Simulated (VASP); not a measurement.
# LiHg (Pm-3m) in VASP: notebook

The runs below take LiHg through single point, relaxation of cell and atoms, with PBE+D3(BJ).

Everything below comes from runs of VASP 6.6.1. Logs are shortened: lines on timing, memory, paths and dates and some standing lists are left out, and cuts for length are marked.

## 1. The structure

The structure is cubic, space group Pm-3m (No. 221). The conventional cell has a = 3.240 Å, b = 3.240 Å, c = 3.240 Å, α = 90.00°, β = 90.00°, γ = 90.00°. Li (site symmetry m-3m) is surrounded by 8 Hg at 2.81 Å. Hg (site symmetry m-3m) has 8 Li at 2.81 Å as nearest neighbours.

The cell comes from a database or a generator and needn't be the stable form of this composition.

## 2. Single point, PBE+D3(BJ)

Contents of INCAR:

```
PREC = Accurate
ENCUT = 520
EDIFF = 1E-7
ISMEAR = 0
SIGMA = 0.1
LREAL = F
LASPH = T
NELM = 100
ALGO = Fast
ISIF = 2
LWAVE = F
LCHARG = T
GGA = PE
IVDW = 12
LELF = T
LVHAR = T
NBANDS = 14
```

Contents of KPOINTS:

```
regular mesh
0
Gamma
  16 16 16
```

Contents of POSCAR:

```
LiHg
1.0
    3.2398998768      0.0000000000      0.0000000000
    0.0000000000      3.2398998768      0.0000000000
    0.0000000000      0.0000000000      3.2398998768
Li Hg
1 1
Direct
    0.5000000000      0.5000000000      0.5000000000
    0.0000000000      0.0000000000      0.0000000000
```

Potentials or basis: VASP PAW PBE potentials, release 64 (Li_sv, Hg).

Launch:

```
$ cat potpaw_PBE.64/Li_sv/POTCAR potpaw_PBE.64/Hg/POTCAR > POTCAR
$ mpirun -np 1 vasp_std > vasp.out
```

OUTCAR:

```text
PREC = Accurate
   ENCUT = 520
   EDIFF = 1E-7
   ISMEAR = 0
   LREAL = F
   LASPH = T
   NELM = 100
   ISIF = 2
   GGA = PE
   IVDW = 12
 IVDW          = 12

 ion  position               nearest neighbor table
   1  0.500  0.500  0.500-   2 2.81   2 2.81   2 2.81   2 2.81   2 2.81   2 2.81   2 2.81   2 2.81

   2  0.000  0.000  0.000-   1 2.81   1 2.81   1 2.81   1 2.81   1 2.81   1 2.81   1 2.81   1 2.81

  LATTYP: Found a simple cubic cell.
 ALAT       =     3.2398998768

  Lattice vectors:

 A1 = (   3.2398998768,   0.0000000000,   0.0000000000)
 A2 = (   0.0000000000,   3.2398998768,   0.0000000000)
 A3 = (   0.0000000000,   0.0000000000,   3.2398998768)

Analysis of symmetry for initial positions (statically):
=====================================================================
 Subroutine PRICEL returns:
 Original cell was already a primitive cell.

 Routine SETGRP: Setting up the symmetry group for a
 simple cubic supercell.

 Subroutine GETGRP returns: Found 48 space group operations
 (whereof 48 operations were pure point group operations)
 out of a pool of 48 trial point group operations.

The static configuration has the point symmetry O_h .

Analysis of symmetry for dynamics (positions and initial velocities):
=====================================================================
 Subroutine PRICEL returns:
 Original cell was already a primitive cell.

 Routine SETGRP: Setting up the symmetry group for a
 simple cubic supercell.

 Subroutine GETGRP returns: Found 48 space group operations
 (whereof 48 operations were pure point group operations)
 out of a pool of 48 trial point group operations.

The dynamic configuration has the point symmetry O_h .

 Subroutine INISYM returns: Found 48 space group operations
 (whereof 48 operations are pure point group operations),
 and found     1 'primitive' translations

----------------------------------------------------------------------------------------

                                     Primitive cell

  volume of cell :      34.0091

  direct lattice vectors                    reciprocal lattice vectors
     3.239899877  0.000000000  0.000000000     0.308651513  0.000000000  0.000000000
     0.000000000  3.239899877  0.000000000     0.000000000  0.308651513  0.000000000
     0.000000000  0.000000000  3.239899877     0.000000000  0.000000000  0.308651513

  length of vectors
     3.239899877  3.239899877  3.239899877     0.308651513  0.308651513  0.308651513

  position of ions in fractional coordinates (direct lattice)
     0.500000000  0.500000000  0.500000000
[... 91 lines left out ...]
   EMIN   =  10.00;   EMAX   =-10.00  energy-range for DOS
   EFERMI =   0.00;   METHOD = LEGACY
   ISMEAR =     0;   SIGMA  =   0.10  broadening in eV -4-tet -1-fermi 0-gaus
   EFERMI_NEDOS =   21; number of points for ismear=-14 and -15
   IALGO  =     68    algorithm
   IMIX   =      4    mixing-type and parameters
     AMIX     =   0.40;   BMIX     =  1.00
     AMIX_MAG =   1.60;   BMIX_MAG =  1.00
  volume/ion in A,a.u.               =      17.00       114.75
  Fermi-wavevector in a.u.,A,eV,Ry     =   1.246160  2.354900 21.128674  1.552914
  Thomas-Fermi vector in A             =   2.380349
   LORBIT       =      0    0 simple, 1 ext, 2 COOP (PROOUT), +10 PAW based schemes
   GGA     = PE    functional components
   LHFCALC =     F    Hartree Fock is set to
   AEXX    =    0.0000 exact exchange contribution
   IVDW    =    12    specifies the selected vdW correction
   LEPSILON=     F    determine dielectric tensor
   LRPA    =     F    only Hartree local field effects (RPA)
 non-spin polarized calculation
 RMM-DIIS sequential band-by-band and
 Gauss-broadening in eV      SIGMA  =   0.10
  energy-cutoff  :      520.00
  volume of cell :       34.01
 maximum number of plane-waves:       936
   NGX = 13   NGY = 13   NGZ = 13

 number of electron      15.0000000 magnetization

 Free energy of the ion-electron system (eV)
  ---------------------------------------------------
  ext. energy  EPLUGINS =         0.00000000
  ---------------------------------------------------
  free energy    TOTEN  =        -2.81522437 eV

  energy without entropy =       -2.81274131  energy(sigma->0) =       -2.81398284

 E-fermi :   3.2344     XC(G=0): -10.2504

 val. band max:        3.1487275902   @ k =   0.5000   0.3750   0.2500
 cond. band min:       3.2467618916   @ k =   0.4375   0.3125   0.2500
 fundamental gap:      0.0980343014
 Fermi energy:         3.2344480963

 k-point     1 :       0.0000    0.0000    0.0000
  band No.  band energies     occupation
      1     -43.0435      2.00000
      2      -5.1987      2.00000
      3      -4.8297      2.00000
      4      -4.8297      2.00000
      5      -3.5293      2.00000
      6      -3.5293      2.00000
      7      -3.5293      2.00000
      8       8.5954      0.00000
      9       8.5954      0.00000
     10       8.5954      0.00000
     11      13.8299      0.00000
     12      13.8299      0.00000
     13      15.1679      0.00000
     14      22.2208      0.00000
[... 377 lines left out ...]
      1     -43.0390      2.00000
      2      -4.7030      2.00000
      3      -4.5086      2.00000
      4      -4.1350      2.00000
      5      -3.9906      2.00000
      6      -3.5491      2.00000
      7      -1.2444      2.00000
      8       0.9066      2.00000
      9      10.3567      0.00000
     10      11.7093      0.00000
     11      13.3750      0.00000
     12      13.6570      0.00000
     13      15.5000      0.00000
     14      15.9262      0.00000

 [... further k-points ...]

------------------------ aborting loop because EDIFF is reached ----------------------------------------

 Edisp (eV)   -0.73451

 E8    (eV) :    -0.3230

  FORCE on cell =-STRESS in cart. coord.  units (eV):
  Direction    XX          YY          ZZ          XY          YZ          ZX
  --------------------------------------------------------------------------------------
  -------------------------------------------------------------------------------------
  Total       0.00772     0.00772     0.00772    -0.00000    -0.00000     0.00000
  in kB       0.36349     0.36349     0.36349    -0.00000    -0.00000     0.00000
  external pressure =        0.36 kB  Pullay stress =        0.00 kB

 VOLUME and BASIS-vectors are now :
 -----------------------------------------------------------------------------
  energy-cutoff  :      520.00
  volume of cell :       34.01
      direct lattice vectors                 reciprocal lattice vectors
     3.239899877  0.000000000  0.000000000     0.308651513  0.000000000  0.000000000
     0.000000000  3.239899877  0.000000000     0.000000000  0.308651513  0.000000000
     0.000000000  0.000000000  3.239899877     0.000000000  0.000000000  0.308651513

 POSITION                                       TOTAL-FORCE (eV/Angst)
 -----------------------------------------------------------------------------------
      1.61995      1.61995      1.61995         0.000000      0.000000      0.000000
      0.00000      0.00000      0.00000         0.000000      0.000000      0.000000
 -----------------------------------------------------------------------------------
    total drift:                                0.000000      0.000000     -0.000000

  FREE ENERGIE OF THE ION-ELECTRON SYSTEM (eV)
  ---------------------------------------------------
  free  energy   TOTEN  =        -3.5497373722 eV

  energy  without entropy=       -3.5472543076  energy(sigma->0) =       -3.54849584
```

OSZICAR:

```text
N       E                     dE             d eps       ncg     rms          rms(c)
DAV:   1     0.946156724616E+02    0.94616E+02   -0.73387E+03  4716   0.107E+03
DAV:   2     0.132984869823E+01   -0.93286E+02   -0.85642E+02  5418   0.265E+02
DAV:   3    -0.306458020725E+01   -0.43944E+01   -0.43455E+01  7690   0.481E+01
DAV:   4    -0.313683163063E+01   -0.72251E-01   -0.72243E-01  5076   0.520E+00
DAV:   5    -0.313730906172E+01   -0.47743E-03   -0.47743E-03  5820   0.387E-01    0.341E+00
RMM:   6    -0.284007323092E+01    0.29724E+00   -0.53765E-01  4996   0.606E+00    0.242E+00
RMM:   7    -0.282026587486E+01    0.19807E-01   -0.35013E-02  5715   0.113E+00    0.151E+00
RMM:   8    -0.281503230809E+01    0.52336E-02   -0.69528E-03  6113   0.940E-01    0.166E-01
RMM:   9    -0.281511309894E+01   -0.80791E-04   -0.13610E-03  6552   0.286E-01    0.551E-02
RMM:  10    -0.281517763867E+01   -0.64540E-04   -0.48184E-04  6544   0.190E-01    0.314E-02
RMM:  11    -0.281520119669E+01   -0.23558E-04   -0.21651E-04  6858   0.943E-02    0.831E-03
RMM:  12    -0.281521567028E+01   -0.14474E-04   -0.88206E-05  6881   0.536E-02    0.510E-03
RMM:  13    -0.281522124804E+01   -0.55778E-05   -0.33645E-05  6637   0.327E-02    0.765E-04
RMM:  14    -0.281522322858E+01   -0.19805E-05   -0.11549E-05  6020   0.187E-02    0.201E-03
RMM:  15    -0.281522396570E+01   -0.73712E-06   -0.41738E-06  5475   0.116E-02    0.182E-03
RMM:  16    -0.281522421811E+01   -0.25241E-06   -0.16431E-06  5281   0.781E-03    0.673E-04
RMM:  17    -0.281522433868E+01   -0.12056E-06   -0.55871E-07  4331   0.443E-03    0.672E-04
RMM:  18    -0.281522437063E+01   -0.31954E-07   -0.21927E-07  4319   0.301E-03
   1 F= -.35497374E+01 E0= -.35484958E+01  d E =-.248306E-02
```

Run time: 24 s. Hardware: 1 thread of Intel Xeon 6975P-C (Granite Rapids), shared host; peak memory 0.2 GiB.

Results:

| Property | Result |
| --- | --- |
| Free energy | -3.5497 eV |
| Band gap on the k mesh | none (metal or under the smearing width) |
| Dispersion energy per atom | -0.367 eV |

Levels at points of the mesh, in eV from the Fermi level:
| k point | band 5 | band 6 | band 7 | band 8 | band 9 | band 10 |
| --- | --- | --- | --- | --- | --- | --- |
| (0.00, 0.00, 0.00) | -6.76 | -6.76 | -6.76 | 5.36 | 5.36 | 5.36 |
| (0.50, 0.00, 0.00) | -7.24 | -6.72 | -4.58 | -2.55 | 9.75 | 9.75 |
| (0.50, 0.50, 0.00) | -7.14 | -6.28 | -1.65 | -1.11 | -1.11 | 5.67 |
| (0.50, 0.50, 0.50) | -6.26 | -6.26 | 1.42 | 2.52 | 2.52 | 2.52 |

Caveat: the cutoff is under 1.25 times the usual one of these potentials, so pressure, stress and relaxed cells hold a basis-set (Pulay) error; pairwise dispersion overbinds metals, which lowers pressure and volume.

## 3. Relaxation of cell and atoms, PBE+D3(BJ)

This run uses another cell than the first one, of 17.99 Å³/atom, 1.058 times its volume.

Contents of INCAR:

```
SYSTEM = LiHg
PREC = Accurate
ENCUT = 600
EDIFF = 1E-7
ISMEAR = 0
SIGMA = 0.1
LREAL = .False.
LASPH = .True.
NELM = 100
ALGO = Fast
ISIF = 3
LWAVE = .False.
LCHARG = .False.
GGA = PE
IVDW = 12
IBRION = 2
NSW = 70
EDIFFG = -0.02
```

Contents of KPOINTS:

```
regular mesh
0
Gamma
  16 16 16
  0 0 0
```

Contents of POSCAR:

```
LiHg
1.0
    3.3013320000      0.0000000000      0.0000000000
    0.0000000000      3.3013320000      0.0000000000
    0.0000000000      0.0000000000      3.3013320000
Li Hg
1 1
Direct
    0.5000000000      0.5000000000      0.5000000000
    0.0000000000      0.0000000000      0.0000000000
```

Potentials or basis: VASP PAW PBE potentials, release 64 (Li_sv, Hg).

Launch:

```
$ cat potpaw_PBE.64/Li_sv/POTCAR potpaw_PBE.64/Hg/POTCAR > POTCAR
$ mpirun -np 1 vasp_std > vasp.out
```

Run time: 1.7 min. Hardware: 1 thread of Intel Xeon 6975P-C (Granite Rapids), shared host; peak memory 0.25 GiB.

The run converged. Its results:

| Quantity | Value |
| --- | --- |
| Free energy | -3.5509 eV |
| Relaxed volume | 17.05 Å³/atom |
| Relaxed cell | a = 3.243 Å, b = 3.243 Å, c = 3.243 Å, α = 90.00°, β = 90.00°, γ = 90.00° |
| Space group after relaxing (to 0.05 Å) | Pm-3m (No. 221) |
| Energy gained by relaxing | 6.4 meV/atom |
| Ionic steps | 3 |
| Pressure after relaxing | -0.1 GPa |
| Band gap on the k mesh | none (metal or under the smearing width) |
| Dispersion energy per atom | -0.366 eV |

The path:
```tsv
step	energy change (eV)	largest force (eV/Å)	pressure (GPa)	volume (Å³)
1	0.0000	0.0000	-2.00	35.98
2	-0.0105	0.0000	-0.88	34.83
3	-0.0127	0.0000	-0.06	34.10
```

Final structure:
```
CELL_PARAMETERS angstrom
3.24266 0.00000 0.00000
0.00000 3.24266 0.00000
0.00000 0.00000 3.24266
ATOMIC_POSITIONS crystal
Li 0.50000 0.50000 0.50000
Hg 0.00000 0.00000 0.00000
```

Levels at points of the mesh, in eV from the Fermi level:
| k point | band 4 | band 5 | band 6 | band 7 | band 8 | band 9 | band 10 | band 11 |
| --- | --- | --- | --- | --- | --- | --- | --- | --- |
| (0.00, 0.00, 0.00) | -8.06 | -6.76 | -6.76 | -6.76 | 5.35 | 5.35 | 5.35 | 10.58 |
| (0.50, 0.00, 0.00) | -7.24 | -7.24 | -6.72 | -4.58 | -2.54 | 9.73 | 9.73 | 10.38 |
| (0.50, 0.50, 0.00) | -7.13 | -7.13 | -6.28 | -1.66 | -1.11 | -1.11 | 5.66 | 10.57 |
| (0.50, 0.50, 0.50) | -7.94 | -6.26 | -6.26 | 1.41 | 2.52 | 2.52 | 2.52 | 5.37 |

Caveat: the cutoff is under 1.25 times the usual one of these potentials, so pressure, stress and relaxed cells hold a basis-set (Pulay) error; pairwise dispersion overbinds metals, which lowers pressure and volume. The run has no spin-orbit coupling, so splittings on Hg are missing.
